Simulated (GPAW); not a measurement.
The system is GaN.

```
Ga N
1.0
     3.18000    0.00000    0.00000
    -1.59000    2.75396    0.00000
     0.00000    0.00000    5.16600
Ga N
2 2
Direct
  0.66667 0.33333 0.50000
  0.33333 0.66667 0.00000
  0.66667 0.33333 0.87500
  0.33333 0.66667 0.37500
```

| Item | Value |
| --- | --- |
| Program | GPAW 26.7.0 |
| Task | relaxation of cell and atoms |
| Functional | PBE |
| Dispersion | D3(BJ) |
| Potentials or basis | GPAW PAW data sets (gpaw-data 1.2.1) |
| Cutoff | 800 eV |
| Basis | pw |
| k mesh | 7 × 7 × 4 |
| Occupations | fermi-dirac, width 0.05 eV |
| Spin | no spin polarisation |

At the start: pressure 11.5 GPa; volume 11.31 Å³/atom.

**Question.** How do energy, volume and symmetry change on relaxing?

**Answer.** Over 6 steps the energy falls by 23.6 meV/atom and the volume is 11.92 Å³/atom (+5.4 %); space group P6_3mc (No. 186, to 0.05 Å).

Step by step:
| step | energy change (eV) | largest force (eV/Å) | pressure (GPa) | volume (Å³) |
| --- | --- | --- | --- | --- |
| 1 | 0.0000 | 0.1806 | 11.49 | 45.24 |
| 2 | -0.0290 | 0.0836 | 9.39 | 45.64 |
| 3 | -0.0910 | 0.1196 | 1.25 | 47.38 |
| 4 | -0.0935 | 0.0839 | 0.27 | 47.61 |
| 5 | -0.0944 | 0.0290 | -0.10 | 47.70 |
| 6 | -0.0945 | 0.0038 | -0.06 | 47.69 |

Final structure:
```xyz
4
Lattice="3.2351 0.0000 0.0000 -1.6176 2.8017 0.0000 0.0000 0.0000 5.2616" Properties=species:S:1:pos:R:3 pbc="T T T"
Ga    1.6176    0.9339    2.6255
Ga    0.0000    1.8678   -0.0053
N     1.6176    0.9339    4.6092
N     0.0000    1.8678    1.9783
```

Caveat: the data sets keep Ga 3d, Li 1s and Be 1s frozen, and some such compounds lay over 1.5 % in volume off other programs; the real-space grid changes only in steps as the cell moves.

Cost: the PBE+D3(BJ) cell relaxation behind this (4 atoms in its input) needed 2 min (wall time) on one thread of Arm Neoverse V1. The host was shared with other jobs, which can slow a run.
